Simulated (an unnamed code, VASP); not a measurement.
# Cross-check of HfB26P27 (Hf_B) between VASP and the unnamed code

Aim: how closely do two programs agree when they are given the same cell, functional and k mesh? The cell is taken from a series of runs on this material, whose earlier steps may have relaxed, scaled, displaced or heated it; both programs get it as it stands.

Main program and level: unnamed code; plane waves, with VASP 6.6.1 beside it; r2SCAN.

### Step 1. The starting structure

The cell holds 54 atoms: 26 B, 27 P and 1 Hf. Its edges and angles: a = 9.623 Å, b = 9.623 Å, c = 9.623 Å, α = 60.0°, β = 60.0°, γ = 60.0°. It derives from BP (BP (F-43m)). Nearest the centre at fractional (0.667, 0.333, 0.667): Hf54 at 0.08 Å, P40 at 2.29 Å, P46 at 2.31 Å, P38 at 2.31 Å, P37 at 2.39 Å, B18 at 3.25 Å, B13 at 3.25 Å, B19 at 3.25 Å.

As a file:

```
B P Hf
1.0
     0.00000    6.80456    6.80456
     6.80456    0.00000    6.80456
     6.80456    6.80456    0.00000
B P Hf
26 27 1
Direct
  0.00090 0.00016 0.99965
  0.00067 0.00009 0.33290
  0.00483 0.99486 0.66701
  0.00109 0.33286 0.99996
  0.00483 0.33428 0.32769
  0.00483 0.33449 0.66728
  0.00103 0.66703 0.99981
  0.00076 0.66693 0.33298
  0.00114 0.66710 0.66563
  0.33403 0.00010 0.99951
  0.33403 0.00001 0.33280
  0.33399 0.00000 0.66668
  0.32868 0.33430 0.00374
  0.33395 0.33405 0.33276
  0.32736 0.33424 0.66697
  0.33417 0.66688 0.99968
  0.33409 0.66672 0.33285
  0.32908 0.67074 0.66697
  0.66827 0.99466 0.00376
  0.66792 0.00004 0.33278
  0.66811 0.99339 0.66685
  0.66856 0.33459 0.00372
  0.66826 0.33429 0.32610
  0.66674 0.66721 0.99989
  0.66817 0.67065 0.32792
  0.66843 0.67064 0.66717
  0.24950 0.25106 0.24845
  0.24849 0.25159 0.58436
  0.25106 0.24952 0.91636
  0.25061 0.58337 0.24956
  0.25107 0.58362 0.58226
  0.25084 0.58355 0.91634
  0.25062 0.91667 0.24947
  0.24969 0.91555 0.58377
  0.25077 0.91673 0.91600
  0.58558 0.25166 0.24735
  0.56602 0.23214 0.56466
  0.57009 0.23614 0.96030
  0.58350 0.58362 0.24982
  0.57098 0.62454 0.56975
  0.58384 0.58352 0.91619
  0.58504 0.91540 0.24859
  0.58553 0.91433 0.58432
  0.58344 0.91717 0.91629
  0.91760 0.24951 0.24991
  0.96010 0.23661 0.56925
  0.91751 0.24982 0.91627
  0.91749 0.58355 0.24962
  0.91746 0.58346 0.58264
  0.91730 0.58343 0.91619
  0.91723 0.91678 0.24953
  0.91756 0.91703 0.58230
  0.91754 0.91682 0.91633
  0.66411 0.32826 0.66456
```

### Step 2. The unnamed code: single point, r2SCAN

The unnamed code runs on its PAW soft_1 files.

With cell and atoms fixed, the geometry can't cause a difference; cores, projectors, grids and the points listed under the comparison can.

Input file input.yaml:

```yaml
crystal:
  checkpoint: "../qm1_M2.relax.run"
  host: checkpoint
basis:
  ecutwfc: 500
  xc_grid: 2
hamiltonian:
  xc: r2scan
  pseudopotentials: { kind: paw, paw: { folder: soft_1 } }
kpoints:
  mp_grid: { grid: [2, 2, 2], shift: [0.5, 0.5, 0.5] }
scf:
  occupations: { method: fixed }
  max_iter: 60
output:
  forces: true
  eigenvalues: true
  charged_corrections: { defect_position: [0.666667, 0.333333, 0.666667] }
checkpoint:
  read: "../qm1_M2.relax.run"
  write: "../qm1_M2.point_neutral.run"
  compress: false
  write_wavefunctions: false
  write_every: 100000
magnetization:
  spin_polarized: true
  initial_magnetization: 1
  spin_locking: { lock_magnetization: hard }
```

On the command line:

```console
$ dft run input.yaml --threads 4 --pin off --max-ram 7536MiB --backend cpu --events-out ev --progress --plain --runs-dir out
```

Numbers of over 12 decimals in the logs are rounded to 6 here.

The program printed:

```text
Warning: This run holds its total moment fixed (magnetization.spin_locking.lock_magnetization: hard) and mixes its density by anderson or broyden (scf.mixing.algorithm, typed or taken by auto). Slabs with a fixed moment have converged under broyden above another state at the same moment, at the default mixing steps and at smaller ones, and under scf.lower_state_search: standard, light or off a state that such a mixer [...]
checkpoint.read: neither the saved density nor the saved orbitals are used: the state is of another total charge, and does not settle where this run's electrons and spins go. The run starts from its atoms. Which states do: the manual's quickstart, A charge series.
crystal.checkpoint: the structure is that of <dir>, a `relax` run, at its step 8: its result, under r2scan at a charge of -1 e; 54 atoms read, 1 with a starting moment; this deck's charge is 0 e; this run starts in the magnetic order that was found there; no density is read with it (checkpoint.read); crystal.structure_sha256 for this input is
Engine: dft, aarch64-unknown-linux-gnu
Pseudopotentials: kind: paw
Pseudopotential: B, paw, valence charge 3, recommended cutoff 500 eV (meta_gga), soft_1/B.paw
Pseudopotential: P, paw, valence charge 5, recommended cutoff 500 eV (meta_gga), soft_1/P.paw
Pseudopotential: Hf, paw, valence charge 26, recommended cutoff 500 eV (meta_gga), soft_1/Hf.paw
Functional definition: r2SCAN
  parameter k0 = 0.174
  parameter k1 = 0.065
  parameter a1 = 4.9479
  exchange = r2scan_x(k0 = k0, k1 = k1, a1 = a1)
  correlation = r2scan_c
Crystal: 54 atoms, lattice volume = 630.129 Å³
Basis set: ecut = 500 eV, 16049 PW (Γ), exchange–correlation on 144×144×144 points (8 copies of the dense FFT grid, shifted against one another)
Bands: 174, of which v1, the nominal top of the filled ones, is band 120 counted from 1 (119 counted from 0)
Symmetry: 1 space group operations
Space group: P1 (ITA 1), of the structure as read, at distance tolerance 8.6e-5 Å
Magnetic group: BNS 1.1 (UNI 1), of the structure as read, at distance tolerance 8.6e-5 Å
k-points: 4 of 8 (time reversal used)
Non-local potential: B, projectors of the file, l = 0: 2, l = 1: 2, l = 2: 1
Non-local potential: P, projectors of the file, l = 0: 2, l = 1: 2, l = 2: 1
Non-local potential: Hf, projectors of the file, l = 0: 3, l = 1: 2, l = 2: 2, l = 3: 3
PAW form: soft (Blöchl's): semilocal exchange-correlation on the pseudo side does not see the compensation charge
PAW frozen core: B, regenerated for the run's functional (the file was generated under x = pbe(κ = 0.804, μ = 0.219515), c = pbe(β = 0.066725))
PAW frozen core: P, regenerated for the run's functional (the file was generated under x = pbe(κ = 0.804, μ = 0.219515), c = pbe(β = 0.066725))
PAW frozen core: Hf, regenerated for the run's functional (the file was generated under x = pbe(κ = 0.804, μ = 0.219515), c = pbe(β = 0.066725))
PAW one-centre angular grid: B, 302 points (default); XC on 223 of its mesh's 2233 points in the sphere
PAW one-centre angular grid: P, 302 points (default); XC on 160 Gauss nodes
PAW one-centre angular grid: Hf, 974 points (default); XC on 224 Gauss nodes
Initial density: superposition of atomic densities (chi_scale 0.1, normalization cell, long waves kept (reshape's long-wave potential 0.20 eV rms))
Starting moments: Σ|m| = 1 μB on 1 of 54 sites
Initial wavefunctions: pseudopotential atomic-orbital guess
Functional: x = r2scan, c = r2scan; τ floored in thin density (d = 2e-4 eV/Å³)
SCF iter   1: F=—  HF=-40342.604906 eV  |F-HF|=—  |Δ(HF+E_count)|=         —  Δρ=5.83e-2 (↑4.78e-2 ↓5.83e-2)  dr2=1.73e2  dr2_τ=2.29e0  dr2_m=1.30e0  M=1.000 μB ∫|m|=1.051 μB  β_m=1.20  ethr=3.10e-3  ⟨swp⟩=5.8  Hψ=5204  notcnv=0  defer=411
preconditioner: auto → Resta (q_TF=auto, 2.321 Å⁻¹)  ε∞=4.4  [insulator: Δε(μ)=0.000 eV  Ē_g=12.257 eV  n_scr=136 (ndim 8)  ℏωp=22.5 eV  f_vac=0.000  ε∞_Penn≈4.4]
spin=Collinear: Resta preconditioning applied to the charge; magnetization (m = ρ↑ − ρ↓) channel mixes plain (no charge-response kernel on spin).
SCF iter   2: F=—  HF=-40324.630477 eV  |F-HF|=—  |Δ(HF+E_count)|=    1.80e1  Δρ=3.12e-2 (↑3.03e-2 ↓3.12e-2)  dr2=2.43e1  dr2_τ=9.44e-1  dr2_m=4.12e-2  M=1.000 μB ∫|m|=1.047 μB  β_m=1.20  ethr=3.10e-3  ⟨swp⟩=4.6  Hψ=3574  notcnv=0  defer=420  κ⁻¹=1.0e0(r=1)
[...]
atom  15  B     -0.01472611    -0.00894075    -0.02605364
  atom  16  P      0.01062069     0.01063737    -0.02639238
  atom  17  B      0.03568656     0.04969799    -0.05425120
  atom  18  P      0.02450614     0.01495252    -0.01658880
  atom  19  B      0.00568197     0.00326935    -0.00472335
  atom  20  P      0.01624589     0.02241081    -0.07431953
  atom  21  B     -0.03681712    -0.03520242    -0.04323491
  atom  22  P     -0.05564892    -0.05422666    -0.06147558
  atom  23  B      0.00216117    -0.00007096    -0.02475416
  atom  24  P      0.05483310     0.01402254     0.01519281
  atom  25  B      0.01843169    -0.02127930    -0.02284264
  atom  26  P      0.00562545    -0.06578694    -0.01818880
  atom  27  B     -0.00117553    -0.02218957    -0.00032116
  atom  28  P      0.02561969    -0.00959014     0.05602940
  atom  29  B      0.12218737    -0.04064575     0.00088975
  atom  30  P      0.11670584    -0.02160123    -0.02858631
  atom  31  B     -0.02926141    -0.01433078    -0.01307142
  atom  32  P     -0.00391213     0.00433413     0.00808014
  atom  33  B      0.00887392    -0.01472440     0.00339777
  atom  34  P      0.01892454    -0.11632944     0.01510526
  atom  35  B      0.06803652    -0.07711947     0.00253455
  atom  36  P      0.03637214    -0.03783153    -0.04759500
  atom  37  B     -0.00785584     0.05985204    -0.03774879
  atom  38  P     -0.05336893     0.01162974    -0.03179925
[...]
atom  47  Hf    -0.10964328    -0.06712292    -0.14398640
  atom  48  P      0.01357507     0.02741430     0.01746199
  atom  49  B     -0.06805487     0.06096546     0.02745565
  atom  50  P     -0.01048266     0.01669813     0.02360771
  atom  51  B     -0.00619213    -0.06609067     0.03764285
  atom  52  P     -0.05157581    -0.03304482     0.02752463
  atom  53  B     -0.01401996     0.06422007    -0.03164652
  atom  54  P      0.02442843     0.11215362     0.03990589
  max |Σ_I F_I| component: 2.73e-3 eV/Å
--- Band table (eV; the first three rows and the last of 8) ---
  k-point 0 ↑: bands = [... 116 lower, 9.1518, 9.5465, 9.5475, 10.9977, 11.0724, 11.6106, 11.8087, 11.8236, ... 50 higher]
  k-point 1 ↑: bands = [... 116 lower, 8.9613, 9.4555, 9.4850, 11.1250, 11.6646, 11.7330, 12.0080, 12.3125, ... 50 higher]
  k-point 2 ↑: bands = [... 116 lower, 8.9492, 9.4537, 9.4747, 11.1871, 11.6770, 11.6867, 12.0335, 12.3142, ... 50 higher]
  k-point 3 ↓: bands = [... 116 lower, 9.0019, 9.5101, 9.5545, 11.3840, 11.7642, 12.0445, 12.1613, 12.3458, ... 50 higher]
```

Run time: 4.3 min. Hardware: 4 threads of Arm Neoverse N1, shared host; peak memory 3.4 GiB.

### Step 3. VASP: single point, r2SCAN

The same cell, functional and mesh now go to VASP, with its own data sets.

Lines of VASP's logs that name or quote its potential files are left out.

Input file INCAR:

```
SYSTEM = HfB26P27
PREC = Accurate
ENCUT = 460
EDIFF = 1E-06
NELM = 200
ISMEAR = 0
SIGMA = 0.01
LREAL = Auto
ALGO = Normal
METAGGA = R2SCAN
LASPH = .TRUE.
NBANDS = 152
ISPIN = 2
MAGMOM = 0 0 0.01 0 0.01 0.01 0 0 0 0 0 0 0.01 0 0.01 0 0 0.01 0.01 0 0.01 0.01 0.01 0 0.01 0 0 0 0 0 0 0 0 0 0 0 0 0 0 0 0 0 0 0 0 0 0 0 0 0 0 0 0 0.18
LMAXMIX = 4
LORBIT = 11
LWAVE = .FALSE.
LCHARG = .FALSE.
ISIF = 2
ISYM = 0
NUPDOWN = 1
GGA_COMPAT = .FALSE.
LMIXTAU = .TRUE.
KPAR = 4
```

Input file POSCAR:

```
HfB26P27
1.0
    0.0000000000      6.8045562257      6.8045562257
    6.8045562257      0.0000000000      6.8045562257
    6.8045562257      6.8045562257      0.0000000000
B P Hf
26 27 1
Direct
    0.0009029797      0.0001573600      0.9996498074
    0.0006733487      0.0000922596      0.3328959180
    0.0048336524      0.9948601554      0.6670114655
    0.0010911687      0.3328595073      0.9999551457
    0.0048341234      0.3342750140      0.3276889570
    0.0048297414      0.3344920034      0.6672774307
    0.0010272648      0.6670347768      0.9998103877
    0.0007578539      0.6669273709      0.3329790878
    0.0011379474      0.6670953770      0.6656306900
    0.3340341458      0.0000979114      0.9995144580
    0.3340275060      0.0000100284      0.3327984733
    0.3339856235      0.9999994383      0.6666800704
    0.3286787888      0.3343012753      0.0037417151
    0.3339540046      0.3340536814      0.3327621794
    0.3273628255      0.3342381588      0.6669650025
    0.3341704463      0.6668821472      0.9996826488
    0.3340943280      0.6667226108      0.3328520667
    0.3290754742      0.6707422709      0.6669657147
    0.6682672019      0.9946569193      0.0037631193
    0.6679156951      0.0000354804      0.3327819940
    0.6681149792      0.9933922643      0.6668532560
    0.6685606445      0.3345878121      0.0037238498
    0.6682630976      0.3342920556      0.3260961025
    0.6667395103      0.6672146332      0.9998933018
    0.6681743544      0.6706529813      0.3279173667
    0.6684332810      0.6706414338      0.6671691939
    0.2494970974      0.2510597080      0.2484518388
    0.2484879856      0.2515904400      0.5843568311
    0.2510593957      0.2495177209      0.9163556816
    0.2506099952      0.5833689638      0.2495609474
    0.2510734203      0.5836244670      0.5822601488
    0.2508352260      0.5835541077      0.9163359186
    0.2506227340      0.9166692175      0.2494718877
    0.2496905434      0.9155453564      0.5837713851
    0.2507718435      0.9167329049      0.9160023374
    0.5855808468      0.2516620231      0.2473504667
    0.5660249466      0.2321448043      0.5646603783
    0.5700879398      0.2361433598      0.9603009770
    0.5835048453      0.5836177344      0.2498209292
    0.5709795375      0.6245448778      0.5697500288
    0.5838372884      0.5835197475      0.9161906404
    0.5850388386      0.9154027014      0.2485907820
    0.5855332655      0.9143338500      0.5843203116
    0.5834391111      0.9171695948      0.9162902093
    0.9176013130      0.2495076582      0.2499065907
    0.9601015921      0.2366131694      0.5692545364
    0.9175056869      0.2498223474      0.9162669208
    0.9174886546      0.5835457435      0.2496191780
    0.9174644236      0.5834636627      0.5826363621
    0.9173005183      0.5834349213      0.9161930910
    0.9172289701      0.9167807254      0.2495270388
    0.9175586312      0.9170300799      0.5823007287
    0.9175414429      0.9168180284      0.9163324399
    0.6641075198      0.3282643731      0.6645586412
```

Input file KPOINTS:

```
Points of the shifted mesh
8
Reciprocal
 0.2500000000  0.2500000000  0.2500000000 1
 0.2500000000  0.2500000000  0.7500000000 1
 0.2500000000  0.7500000000  0.2500000000 1
 0.2500000000  0.7500000000  0.7500000000 1
 0.7500000000  0.2500000000  0.2500000000 1
 0.7500000000  0.2500000000  0.7500000000 1
 0.7500000000  0.7500000000  0.2500000000 1
 0.7500000000  0.7500000000  0.7500000000 1
```

Potentials, in the order of the species: B, P and Hf_pv (PBE family, release 64).

On the command line:

```console
$ mpirun -np 8 vasp_std
```

The program printed:

```text
[banner, memory and clock lines left out]
running    8 mpi-ranks, on    1 nodes
[...]
|                                                                             |
|           W    W    AA    RRRRR   N    N  II  N    N   GGGG   !!!           |
|           W    W   A  A   R    R  NN   N  II  NN   N  G    G  !!!           |
|           W    W  A    A  R    R  N N  N  II  N N  N  G       !!!           |
|           W WW W  AAAAAA  RRRRR   N  N N  II  N  N N  G  GGG   !            |
|           WW  WW  A    A  R   R   N   NN  II  N   NN  G    G                |
|           W    W  A    A  R    R  N    N  II  N    N   GGGG   !!!           |
|                                                                             |
|     For optimal performance we recommend to set                             |
|       NCORE = 2 up to number-of-cores-per-socket                            |
|     NCORE specifies how many cores store one orbital (NPAR=cpu/NCORE).      |
|     This setting can greatly improve the performance of VASP for DFT.       |
[...]
|                                                                             |
|     You enforced a specific xc type in the INCAR file but a different       |
|     [... a line on the potential file left out ...]
|     I HOPE YOU KNOW WHAT YOU ARE DOING!                                     |
|                                                                             |

 LDA part: xc-table for (None), standard interpolation
 POSCAR, INCAR and KPOINTS ok, starting setup
[...]
entering main loop
       N       E                     dE             d eps       ncg     rms          rms(c)
DAV:   1     0.546831934434E+03    0.54683E+03   -0.95510E+04  4864   0.123E+03
DAV:   2    -0.483215017880E+03   -0.10300E+04   -0.97040E+03  5872   0.233E+02
DAV:   3    -0.550545586570E+03   -0.67331E+02   -0.66261E+02  6072   0.545E+01
DAV:   4    -0.551945487492E+03   -0.13999E+01   -0.13874E+01  6024   0.844E+00
[...]
DAV:  17    -0.499077460583E+03   -0.16016E-04   -0.17107E-05  5456   0.128E-02    0.118E-02
DAV:  18    -0.499077464958E+03   -0.43748E-05   -0.34733E-06  4664   0.612E-03    0.725E-03
DAV:  19    -0.499077465158E+03   -0.19966E-06   -0.56018E-07  3056   0.232E-03
   1 F= -.49907747E+03 E0= -.49907746E+03  d E =-.238569E-05  mag=     1.0000
```

Hardware: 8 MPI ranks of AMD EPYC 9R45 (Zen 5), shared host.

Parts of OUTCAR (step 3):

```text
  FREE ENERGIE OF THE ION-ELECTRON SYSTEM (eV)
  ---------------------------------------------------
  free  energy   TOTEN  =      -499.0774651577 eV

  energy  without entropy=     -499.0774627720  energy(sigma->0) =     -499.07746396

 magnetization (x)
# of ion       s       p       d       tot
------------------------------------------
    1        0.001  -0.000   0.000   0.001
    2        0.001   0.000   0.000   0.001
    3        0.006   0.003   0.000   0.008
    4        0.002   0.002   0.000   0.003
    5        0.005   0.003   0.000   0.008
    6        0.005   0.004   0.000   0.009
    7        0.002   0.002   0.000   0.004
    8        0.001   0.000   0.000   0.001
    9        0.002   0.002   0.000   0.004
   10        0.001   0.000   0.000   0.001
   11        0.001  -0.000   0.000   0.001
   12        0.001  -0.000   0.000   0.001
   13        0.005   0.003   0.000   0.008
[...]
--------------------------------------------------
tot          0.095   0.066   0.319   0.480

[... 1 further part left out ...]
```

The run ends at a pressure of 5.81 GPa, with forces up to 0.21 eV/Å.

### Step 4. Differences

Known differences besides the potentials themselves: VASP starts from the moments at which the unnamed code ended; VASP keeps PBE cores, the unnamed code makes them for the functional; fixed occupations in the unnamed code, narrow Gaussian smearing in VASP; the data sets hold 239 valence electrons in the unnamed code (on its PAW soft_1 files) and 223 in VASP; the cutoff is 500 eV in the unnamed code and 460 eV in VASP (PREC = Accurate, projectors in real space); site moments are counted in spheres of each program's own size. Total energies have different zeros and are not compared.

Both answers:

| quantity | unnamed code | VASP | difference |
| --- | --- | --- | --- |
| total moment, fixed by the input (μB) | 1.00 | 1.00 | 0.00 |
| moment on Hf54 (μB) | 0.17 | 0.34 | -0.17 |

Forces on 9 of the 54 atoms, those with the largest forces and the largest differences (eV/Å; atoms numbered as in POSCAR):

```
atom         unnamed x, y, z            VASP x, y, z
 B15    0.122, -0.041, 0.001   0.091, -0.055, -0.004
 B21    -0.006, 0.139, 0.011   -0.001, 0.137, -0.004
 B23   -0.025, -0.047, 0.114   -0.001, -0.053, 0.091
 B26   -0.014, 0.064, -0.032     0.003, 0.018, 0.000
 P37  -0.056, -0.054, -0.061  -0.072, -0.082, -0.072
 P38     0.055, 0.014, 0.015   0.089, -0.029, -0.009
 P40    0.026, -0.010, 0.056     0.073, 0.079, 0.076
 P47   -0.015, 0.126, -0.017   -0.018, 0.124, -0.017
Hf54  -0.110, -0.067, -0.144  -0.149, -0.028, -0.141
```

The forces differ by 18 meV/Å r.m.s., which is 40.0 % of the r.m.s. force of 0.046 eV/Å (both taken over all components). The total moments and the pattern agree; the site moments differ because the programs count them in spheres of different size.

### Step 5. Summary of results

```json
{
  "r.m.s. force difference (single point, r2SCAN)": "18 meV/Å"
}
```

In words: The r.m.s. force difference is 18 meV/Å (single point, r2SCAN), beyond the 12 meV/Å picked in this series as the mark of a large difference. The data sets hold unlike numbers of valence electrons (239 in the unnamed code and 223 in VASP), so part of the differences may come from the potentials. What causes the difference of the single point, r2SCAN pair stays open here. Such differences can come from data sets, numerical settings and the points named under the comparisons, not from the functional's error against experiment.

[Lines on the potential files, build, host, timing and source positions are cut from VASP's logs without a mark.]

[Logs are printed without paths, hosts, clocks, repeated set-up lines and the standing remarks that a program may print on its own settings, such as how far it seeks lower states.]

[Hosts, paths, dates, database ids (printed as entryN), source tags and the programs' standing remarks are cut or masked in the printed files.]

[VASP runs that did not converge can be left out without a line of their own.]
